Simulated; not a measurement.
Crystal: CuO.

```
Cu O
1.0
     1.99097   -2.15355    0.00000
     1.99097    2.15355    0.00000
     0.00000    0.00000    5.15593
Cu O
2 2
Direct
  0.50000 0.00000 0.00000
  0.00000 0.50000 0.50000
  0.50000 0.50000 0.25000
  0.50000 0.50000 0.75000
```

Measurements of this composition are mostly on another form, of space group No. 15.

Base run:

* Program: an electronic-structure code
* Functional: PBEsol
* Potentials or basis: built-in PAW
* Cutoff: 420 eV
* Density cutoff: 1680 eV
* k mesh: 9 × 9 × 5
* Occupations: fermi-dirac, width 0.05 eV
* Spin: no spin polarisation
* Hubbard terms: Cu d U = 4.5 eV

Its results: band gap on the k mesh none (metal or under the smearing width); pressure -3.7 GPa.

Problem. The run is repeated on the same cell with these changes: hubbard terms from Cu d U = 4.5 eV to none; hubbard projectors from ortho-atomic (the default) to none. What comes out?

Solution. Band gap on the k mesh none (metal or under the smearing width); pressure -6.0 GPa.

Caveats: the run has no spin polarisation; the PAW data sets come from PBE, with cores solved anew for the run's functional, which leaves a small shift of forces and pressure; U without spin polarisation on a metal has little footing (some runs); semilocal functionals often make such compounds metallic where correlation or magnetic order opens a gap, which also shifts bond lengths (some runs).

Not every run made on this cell is shown here.

Wall time of the runs with 4 atoms in the input: PBEsol band structure, 5.4 s on 2 threads of Arm Neoverse V2; PBEsol+U band structure, 8.3 s on 2 threads of Arm Neoverse V1. Launch command: `dft run input.yaml --threads 2 --pin off --max-ram 5632MiB --backend cpu --events-out ev --progress --plain --runs-dir out`. The times give a sense of scale, and aren't a controlled comparison. The hosts were shared, so the times are rough. The program was a development build.
